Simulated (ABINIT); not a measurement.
PIr2:

```xyz
3
Lattice="0.0000 2.7675 2.7675 2.7675 0.0000 2.7675 2.7675 2.7675 0.0000" Properties=species:S:1:pos:R:3 pbc="T T T"
Ir    4.1513    4.1513    4.1513
Ir    1.3838    1.3838    1.3838
P     0.0000    0.0000    0.0000
```

Base run:

| Property | Result |
| --- | --- |
| Program | ABINIT 10.8.3 (patched build) |
| Functional | rPW86PBE |
| Potentials or basis | JTH PAW PBE v2.0 |
| Cutoff | 544 eV |
| k mesh | 8 × 8 × 8 |
| Occupations | fermi-dirac, width 0.05 eV |
| Spin | no spin polarisation |

Its results: band gap on the k mesh none (metal or under the smearing width); pressure 19.4 GPa.

Problem. After a change of settings the same cell gave: band gap on the k mesh none (metal or under the smearing width); pressure 0.4 GPa. Which change was it?
A. functional from rPW86PBE to LDA-PZ; potentials or basis from JTH PAW PBE v2.0 to JTH PAW LDA v2.0
B. functional from rPW86PBE to PBEsol
C. functional from rPW86PBE to BLYP
D. functional from rPW86PBE to PBEsol; k mesh from 8 × 8 × 8 to 3 × 3 × 3

Solution. B.

Caveats: spin-orbit coupling is left out, which moves the levels of the heavy elements; so large a pressure means that the cell lies far from this level's equilibrium, or that cutoff or potentials fall short (some runs); the potentials were made for another functional, which shifts forces and pressure (some runs); the PAW data sets were made with another functional, which shifts forces and pressure a little (some runs).

The runs don't all hold the same shells in valence.

Runs at the PBE level aren't shown here.

Wall-clock times with 3 atoms in the input: PBEsol single point (3 runs), 16 to 64 s each; LDA-PZ band structure, 1.7 min; BLYP band structure, 1.7 min; PBEsol band structure, 2.1 min; rPW86PBE band structure, 2.6 min; LDA band structure (2 runs), 2.6 to 3.7 min each. They ran on one thread of Arm Neoverse V1. Launch command: `abinit run.abi > log 2>&1`. The times give a sense of scale, and aren't a controlled comparison. The hosts were shared with other jobs.
